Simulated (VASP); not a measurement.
A run of VASP 6.6.1:

File INCAR:

```
PREC = Accurate
ENCUT = 520
EDIFF = 1E-6
ISMEAR = 0
SIGMA = 0.05
LREAL = F
LASPH = T
NELM = 100
ALGO = Fast
ISIF = 2
LWAVE = F
LCHARG = F
GGA = PE
NBANDS = 33
```

The input KPOINTS:

```
Automatic mesh
0
Gamma
  12 12 4
```

File POSCAR:

```
WN2
1.0
    3.1654825688      0.0000000000      0.0000000000
   -1.5827412844      2.7413883198      0.0000000000
    0.0000000000      0.0000000000      7.4746353884
W N
2 4
Direct
    0.3333333333      0.6666666667      0.7500000000
    0.6666666667      0.3333333333      0.2500000000
    0.0000000000      0.0000000000      0.9096526723
    0.0000000000      0.0000000000      0.0903473277
    0.0000000000      0.0000000000      0.4096526723
    0.0000000000      0.0000000000      0.5903473277
```

Potentials or basis: VASP PAW PBE potentials, release 64 (W_sv, N).

The run is started by

```bash
$ cat potpaw_PBE.64/W_sv/POTCAR potpaw_PBE.64/N/POTCAR > POTCAR
$ mpirun -np 1 vasp_std > vasp.out
```

Hardware: 1 thread of Intel(R) Xeon(R) 6975P-C (Granite Rapids), on a shared host.

Task: Estimate the wall time of this run.

Result: Run time: 58 s on 1 thread of Intel(R) Xeon(R) 6975P-C (Granite Rapids) (shared host), peak memory 0.23 GiB. Counts: scf iterations 16, k points 57.
